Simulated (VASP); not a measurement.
# MoP (P-6m2) in VASP: a series of runs

The runs below take MoP through single point, with PBE.

Everything below comes from runs of VASP 6.6.1. Logs are shortened: lines on timing, memory, paths and dates and some standing lists are left out, and cuts for length are marked.

### 1 The structure

Symmetry: P-6m2, No. 187, hexagonal system. Conventional cell: a = 3.223 Å, b = 3.223 Å, c = 3.191 Å, α = 90.00°, β = 90.00°, γ = 120.00°. Mo (site symmetry -6m2) is surrounded by 6 P at 2.45 Å. Around P (site symmetry -6m2) lie 6 Mo at 2.45 Å.

### 2 Single point, PBE

File INCAR:

```
SYSTEM = MoP
ALGO     = Normal         ! electronic algorithm
EDIFF    = 1E-7           ! SCF threshold, eV
ENCUT    = 500            ! plane-wave cutoff, eV
GGA      = PE             ! functional
ISIF     = 2              ! what is computed and relaxed
ISMEAR   = 0              ! smearing method
LASPH    = .True.         ! aspherical terms in the spheres
LCHARG   = .False.        ! write CHGCAR
LREAL    = .False.        ! projectors in reciprocal space
LWAVE    = .False.        ! write WAVECAR
NBANDS   = 16             ! bands
NELM     = 80             ! most SCF steps
PREC     = Accurate       ! precision mode
SIGMA    = 0.02           ! smearing width, eV
```

File KPOINTS:

```
k-points
0
Gamma
  5 5 4
  0 0 0
```

File POSCAR:

```
MoP
1.0
    3.2230000000      0.0000000000      0.0000000000
   -1.6115000000      2.7911998764      0.0000000000
    0.0000000000      0.0000000000      3.1910000000
Mo P
1 1
Direct
    0.0000000000      0.0000000000      0.0000000000
    0.3333333333      0.6666666667      0.5000000000
```

Potentials or basis: VASP PAW PBE potentials, release 64 (Mo_sv_GW, P_GW).

Started as:

```
> cat potpaw_PBE.64/Mo_sv_GW/POTCAR potpaw_PBE.64/P_GW/POTCAR > POTCAR
> mpirun -np 1 vasp_std > vasp.out
```

OUTCAR:

```text
SYSTEM = MoP
   EDIFF = 1E-7
   ENCUT = 500
   GGA = PE
   ISIF = 2
   ISMEAR = 0
   LASPH = .True.
   LREAL = .False.
   NELM = 80
   PREC = Accurate

 ion  position               nearest neighbor table
   1  0.000  0.000  0.000-   2 2.45   2 2.45   2 2.45   2 2.45   2 2.45   2 2.45
   2  0.333  0.667  0.500-   1 2.45   1 2.45   1 2.45   1 2.45   1 2.45   1 2.45

  LATTYP: Found a hexagonal cell.
 ALAT       =     3.2230000000
 C/A-ratio  =     0.9900713621

  Lattice vectors:

 A1 = (   3.2230000000,   0.0000000000,   0.0000000000)
 A2 = (  -1.6115000000,   2.7911998764,   0.0000000000)
 A3 = (   0.0000000000,   0.0000000000,   3.1910000000)

Analysis of symmetry for initial positions (statically):
=====================================================================
 Subroutine PRICEL returns:
 Original cell was already a primitive cell.

 Routine SETGRP: Setting up the symmetry group for a
 hexagonal supercell.

 Subroutine GETGRP returns: Found 12 space group operations
 (whereof 12 operations were pure point group operations)
 out of a pool of 24 trial point group operations.

The static configuration has the point symmetry D_3h.

Analysis of symmetry for dynamics (positions and initial velocities):
=====================================================================
 Subroutine PRICEL returns:
 Original cell was already a primitive cell.

 Routine SETGRP: Setting up the symmetry group for a
 hexagonal supercell.

 Subroutine GETGRP returns: Found 12 space group operations
 (whereof 12 operations were pure point group operations)
 out of a pool of 24 trial point group operations.

The dynamic configuration has the point symmetry D_3h.

 Subroutine INISYM returns: Found 12 space group operations
 (whereof 12 operations are pure point group operations),
 and found     1 'primitive' translations

----------------------------------------------------------------------------------------

                                     Primitive cell

  volume of cell :      28.7064

  direct lattice vectors                    reciprocal lattice vectors
     3.223000000  0.000000000  0.000000000     0.310269935  0.179134430  0.000000000
    -1.611500000  2.791199876  0.000000000     0.000000000  0.358268861  0.000000000
     0.000000000  0.000000000  3.191000000     0.000000000  0.000000000  0.313381385

  length of vectors
     3.223000000  3.223000000  3.191000000     0.358268861  0.358268861  0.313381385

  position of ions in fractional coordinates (direct lattice)
     0.000000000  0.000000000  0.000000000
     0.333333333  0.666666667  0.500000000

  ion indices of the primitive-cell ions
   primitive index   ion index
                 1           1
                 2           2

----------------------------------------------------------------------------------------

 KPOINTS: k-points

Automatic generation of k-mesh.
 Grid dimensions read from file:
 generate k-points for:    5    5    4

 Generating k-lattice:

  Cartesian coordinates                     Fractional coordinates (reciprocal lattice)
     0.062053987  0.035826886  0.000000000     0.200000000 -0.000000000  0.000000000
     0.000000000  0.071653772  0.000000000     0.000000000  0.200000000  0.000000000
     0.000000000  0.000000000  0.078345346     0.000000000  0.000000000  0.250000000

  Length of vectors
     0.071653772  0.071653772  0.078345346

  Shift w.r.t. Gamma in fractional coordinates (k-lattice)
     0.000000000  0.000000000  0.000000000

 Subroutine IBZKPT returns following result:
 ===========================================

 Found     15 irreducible k-points:

 Following reciprocal coordinates:
            Coordinates               Weight
  0.000000  0.000000  0.000000      1.000000
  0.200000 -0.000000  0.000000      6.000000
  0.400000  0.000000  0.000000      6.000000
  0.200000  0.200000  0.000000      6.000000
  0.400000  0.200000  0.000000      6.000000
  0.000000  0.000000  0.250000      2.000000
  0.200000 -0.000000  0.250000     12.000000
  0.400000  0.000000  0.250000     12.000000
  0.200000  0.200000  0.250000     12.000000
  0.400000  0.200000  0.250000     12.000000
  0.000000  0.000000  0.500000      1.000000
  0.200000 -0.000000  0.500000      6.000000
  0.400000  0.000000  0.500000      6.000000
  0.200000  0.200000  0.500000      6.000000
  0.400000  0.200000  0.500000      6.000000
   k-points           NKPTS =     15   k-points in BZ     NKDIM =     15   number of bands    NBANDS=     16
   number of dos      NEDOS =    301   number of ions     NIONS =      2
   total plane-waves  NPLWV =  13824
   dimension x,y,z NGX =    24 NGY =   24 NGZ =   24
   dimension x,y,z NGXF=    48 NGYF=   48 NGZF=   48
   ions per type =               1   1
   NGX,Y,Z   is equivalent  to a cutoff of  12.38, 12.38, 12.50 a.u.
   NGXF,Y,Z  is equivalent  to a cutoff of  24.76, 24.76, 25.01 a.u.
 SYSTEM =  MoP
   PREC   = accura    normal or accurate (medium, high low for compatibility)
   ISTART =      0    job   : 0-new  1-cont  2-samecut
   ICHARG =      2    charge: 1-file 2-atom 10-const
   ISPIN  =      1    spin polarized calculation?
   LNONCOLLINEAR =      F non collinear calculations
   LSORBIT =      F    spin-orbit coupling
   LASPH  =      T    aspherical Exc in radial PAW
   ENCUT  =  500.0 eV  36.75 Ry    6.06 a.u.   5.88  5.88  5.82*2*pi/ulx,y,z
   NELM   =     80;   NELMIN=  2; NELMDL= -5     # of ELM steps
   EDIFF  = 0.1E-06   stopping-criterion for ELM
   LREAL  =      F    real-space projection
   EDIFFG = 0.1E-05   stopping-criterion for IOM
   NSW    =      0    number of steps for IOM
   IBRION =     -1    ionic relax: 0-MD 1-quasi-New 2-CG
   NFREE  =      0    steps in history (QN), initial steepest desc. (CG)
   ISIF   =      2    stress and relaxation
   ISYM   =      2    0-nonsym 1-usesym 2-fastsym
   POTIM  = 0.5000    time-step for ionic-motion
   TEBEG  =    0.0;   TEEND  =   0.0 temperature during run
   PSTRESS=    0.0 pullay stress
   NELECT =      19.0000    total number of electrons
   NUPDOWN=      -1.0000    fix difference up-down
   EMIN   =  10.00;   EMAX   =-10.00  energy-range for DOS
   EFERMI =   0.00;   METHOD = LEGACY
   ISMEAR =     0;   SIGMA  =   0.02  broadening in eV -4-tet -1-fermi 0-gaus
   EFERMI_NEDOS =   21; number of points for ismear=-14 and -15
   IALGO  =     38    algorithm
   IMIX   =      4    mixing-type and parameters
     AMIX     =   0.40;   BMIX     =  1.00
     AMIX_MAG =   1.60;   BMIX_MAG =  1.00
  volume/ion in A,a.u.               =      14.35        96.86
  Fermi-wavevector in a.u.,A,eV,Ry     =   1.426702  2.696076 27.694378  2.035479
  Thomas-Fermi vector in A             =   2.546951
   LORBIT       =      0    0 simple, 1 ext, 2 COOP (PROOUT), +10 PAW based schemes
   GGA     = PE    functional components
   LHFCALC =     F    Hartree Fock is set to
   AEXX    =    0.0000 exact exchange contribution
   IVDW    =     0    specifies the selected vdW correction
   LEPSILON=     F    determine dielectric tensor
   LRPA    =     F    only Hartree local field effects (RPA)
 non-spin polarized calculation
 Gauss-broadening in eV      SIGMA  =   0.02
  energy-cutoff  :      500.00
  volume of cell :       28.71
 maximum number of plane-waves:       742
 NGX is ok and might be reduce to    24
   NGX = 11   NGY = 11   NGZ = 11

 number of electron      18.9999999 magnetization

 Free energy of the ion-electron system (eV)
  ---------------------------------------------------
  ext. energy  EPLUGINS =         0.00000000
  ---------------------------------------------------
  free energy    TOTEN  =       -18.43912229 eV

  energy without entropy =      -18.43801983  energy(sigma->0) =      -18.43857106

 E-fermi :  11.6240     XC(G=0): -12.6327

 val. band max:       11.5863117889   @ k =   0.2000  -0.0000   0.0000
 cond. band min:      11.6334359747   @ k =   0.2000   0.2000   0.2500
 fundamental gap:      0.0471241858
 Fermi energy:        11.6239830463

 k-point     1 :       0.0000    0.0000    0.0000
  band No.  band energies     occupation
      1     -49.6607      2.00000
      2     -23.7524      2.00000
      3     -23.6275      2.00000
      4     -23.6275      2.00000
      5      -2.3483      2.00000
      6       7.3978      2.00000
[... 8 lines left out ...]
     15      20.5030      0.00000
     16      20.5041      0.00000

 k-point     2 :       0.2000   -0.0000    0.0000
  band No.  band energies     occupation
      1     -49.6494      2.00000
      2     -23.7467      2.00000
      3     -23.7363      2.00000
      4     -23.6543      2.00000
      5      -1.6472      2.00000
      6       6.5858      2.00000
[... 8 lines left out ...]
     15      20.4696      0.00000
     16      22.4851      0.00000

 k-point     3 :       0.4000    0.0000    0.0000
  band No.  band energies     occupation
      1     -49.6311      2.00000
      2     -23.9371      2.00000
      3     -23.7104      2.00000
      4     -23.6987      2.00000
      5      -0.1044      2.00000
      6       4.7412      2.00000
[... 8 lines left out ...]
     15      20.4461      0.00000
     16      23.0765      0.00000

 k-point     4 :       0.2000    0.2000    0.0000
  band No.  band energies     occupation
      1     -49.6346      2.00000
      2     -23.8709      2.00000
      3     -23.7218      2.00000
      4     -23.7154      2.00000
      5      -0.4857      2.00000
      6       5.4190      2.00000
[... 8 lines left out ...]
     15      21.4662      0.00000
     16      22.5888      0.00000
[... 153 lines left out ...]
 k-point    13 :       0.4000    0.0000    0.5000
  band No.  band energies     occupation
      1     -49.6119      2.00000
      2     -23.9765      2.00000
      3     -23.8915      2.00000
      4     -23.6704      2.00000
      5       0.4323      2.00000
      6       5.3315      2.00000
[... 8 lines left out ...]
     15      18.3746      0.00000
     16      20.5319      0.00000

 k-point    14 :       0.2000    0.2000    0.5000
  band No.  band energies     occupation
      1     -49.6153      2.00000
      2     -23.9845      2.00000
      3     -23.8292      2.00000
      4     -23.6915      2.00000
      5       0.4174      2.00000
      6       5.3280      2.00000
[... 8 lines left out ...]
     15      19.8768      0.00000
     16      20.0757      0.00000

 k-point    15 :       0.4000    0.2000    0.5000
  band No.  band energies     occupation
      1     -49.6065      2.00000
      2     -23.9632      2.00000
      3     -23.8845      2.00000
      4     -23.7461      2.00000
      5       0.6496      2.00000
      6       5.1015      2.00000
[... 8 lines left out ...]
     15      18.0282      0.00000
     16      20.3306      0.00000

------------------------ aborting loop because EDIFF is reached ----------------------------------------

  FORCE on cell =-STRESS in cart. coord.  units (eV):
  Direction    XX          YY          ZZ          XY          YZ          ZX
  --------------------------------------------------------------------------------------
  -------------------------------------------------------------------------------------
  Total        0.0593130      0.0593130      1.1000735      0.0000000      0.0000000      0.0000000
  in kB        3.3104166      3.3104166     61.3980041      0.0000000      0.0000000      0.0000000
  external PRESSURE =      22.6729458 kB  Pullay stress =       0.0000000 kB

 VOLUME and BASIS-vectors are now :
 -----------------------------------------------------------------------------
  energy-cutoff  :      500.00
  volume of cell :       28.71
      direct lattice vectors                 reciprocal lattice vectors
     3.223000000  0.000000000  0.000000000     0.310269935  0.179134430  0.000000000
    -1.611500000  2.791199876  0.000000000     0.000000000  0.358268861  0.000000000
     0.000000000  0.000000000  3.191000000     0.000000000  0.000000000  0.313381385

 POSITION                                       TOTAL-FORCE (eV/Angst)
 -----------------------------------------------------------------------------------
      0.00000      0.00000      0.00000         0.000000      0.000000      0.000000
     -0.00000      1.86080      1.59550        -0.000000      0.000000      0.000000
 -----------------------------------------------------------------------------------
    total drift:                                0.000000     -0.000000      0.000000

  FREE ENERGIE OF THE ION-ELECTRON SYSTEM (eV)
  ---------------------------------------------------
  free  energy   TOTEN  =       -18.4391222943 eV

  energy  without entropy=      -18.4380198322  energy(sigma->0) =      -18.43857106
```

Wall time 17 s (1 thread of Intel Xeon Platinum 8375C at 2.90GHz (Ice Lake), shared host); peak memory 0.14 GiB.

What came out:

```yaml
Free_energy: -18.4391 eV
Pressure: 2.3 GPa
Band_gap_on_the_k_mesh: none (metal or under the smearing width)
```

Stress tensor (GPa, compression positive):
```
0.33 0.00 0.00
0.00 0.33 0.00
0.00 0.00 6.14
```

Caveat: the k mesh is coarse (spacing up to 0.49 Å⁻¹), so the values aren't converged.

[end of part 1 of 2]
